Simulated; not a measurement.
## Structure search for YbB6

Theory: DFT PBE, scalar-relativistic, plane waves, PAW. Settings: cutoff 420 eV, Γ-centred meshes spaced at most about 0.3 Å⁻¹, and about 0.25 Å⁻¹ or finer for metals (2π included), Gaussian smearing. No spin polarisation.

Formation energies are uncorrected and refer to the elements' standard structures at the same level.

These are static total energies at zero pressure. Only the structures computed here compete, so a lower one can exist. The 4f shell of Yb is treated without a Hubbard U.

Invented guesses and database cells were relaxed alike, and ends that match in structure were merged. ΔE counts from the first row. Coordination counts B atoms around Yb (those within 1.25 times the shortest such distance or 1.15 times the sum of covalent radii; a plus sign parts nearer from farther groups). The ends were matched against large subsets of the Crystallography Open Database and the Materials Project, so a missing match doesn't prove that a structure is unreported.

| # | reached from | type and space group | atoms | Å³/atom | coordination | ΔE (meV/atom) | gap on mesh (eV) | in databases |
| --- | --- | --- | --- | --- | --- | --- | --- | --- |
| 1 | a cell as deposited in COD | Pm-3m (No. 221) | 7 | 10.0 | Yb 24 | 0 | 0.00 | COD |
| 2 | Yb/B/vacancy ordered on a cell of Mg | C2/m (No. 12) | 7 | 8.6 | Yb 12 | 315 | 0.00 | no match |
| 3 | Yb/B/vacancy ordered on a cell of Pr, changed on relaxing | Imm2 (No. 44) | 7 | 8.9 | Yb 18 | 345 | 0.00 | no match |
| 4 | random cell | Im-3m (No. 229) | 7 | 8.9 | Yb 24 | 462 | 0.00 | no match |
| 5 | WCl6 type (R-3) | R-3 (No. 148) | 7 | 11.1 | Yb 12+6 | 508 | 0.00 | no match |

The lowest: Space group Pm-3m (No. 221), cubic, a = 4.123 Å. Yb is surrounded by 24 B at 3.03 Å; B is surrounded by 5 B at 1.65–1.75 Å, 1 B at 2.47 Å and 4 Yb at 3.03 Å. Its energy over the elements is −0.41 eV/atom. It is a structure that the Crystallography Open Database (COD) lists. Of its COD entry: the entry's cell lengths or inner coordinates differ somewhat from later room-temperature determinations; the cell shown is relaxed.

```
Yb B
1.0
     4.12312    0.00000    0.00000
     0.00000    4.12312    0.00000
     0.00000    0.00000    4.12312
Yb B
1 6
Cartesian
  0.0000 0.0000 0.0000
  0.8267 2.0616 2.0616
  2.0616 0.8267 2.0616
  3.2964 2.0616 2.0616
  2.0616 3.2964 2.0616
  2.0616 2.0616 0.8267
  2.0616 2.0616 3.2964
```

The second: Space group C2/m (No. 12), monoclinic, a = 5.704 Å, b = 3.036 Å, c = 7.169 Å, β = 103.5°. Yb is surrounded by 12 B at 2.60–2.80 Å; around B on its first site lie 1 B at 1.70 Å, 4 B at 1.83–1.88 Å, 2 Yb at 2.60 Å and 1 Yb at 2.77 Å; B on its second site has 4 B at 1.76–1.84 Å, 2 B at 2.02 Å and 3 Yb at 2.74–2.80 Å; B on its third site is surrounded by 3 B at 1.70–1.76 Å, 3 B at 1.88 Å and 2 B at 2.02 Å. Counting B atoms around Yb, the first has Yb 24 and the second has Yb 12. The first holds B–B bonds in all directions (shortest 1.65 Å); the second holds B–B nets (shortest 1.70 Å). Cells relaxed within their symmetry can be saddle points.

```cif
data_structure
_symmetry_space_group_name_H-M 'C2/m'
_symmetry_Int_Tables_number 12
_cell_length_a 5.7038
_cell_length_b 3.0364
_cell_length_c 7.1691
_cell_angle_alpha 90.000
_cell_angle_beta 103.543
_cell_angle_gamma 90.000
_cell_volume 120.71
loop_
_atom_site_label
_atom_site_type_symbol
_atom_site_symmetry_multiplicity
_atom_site_Wyckoff_symbol
_atom_site_fract_x
_atom_site_fract_y
_atom_site_fract_z
_atom_site_occupancy
Yb1 Yb 2 a 0.00000 0.00000 0.00000 1
B1 B 4 i 0.57011 0.00000 0.72347 1
B2 B 4 i 0.74436 0.50000 0.70315 1
B3 B 4 i 0.65754 0.00000 0.51267 1
```

Some candidate types were left out of the draw beforehand, so a known form may be missing.
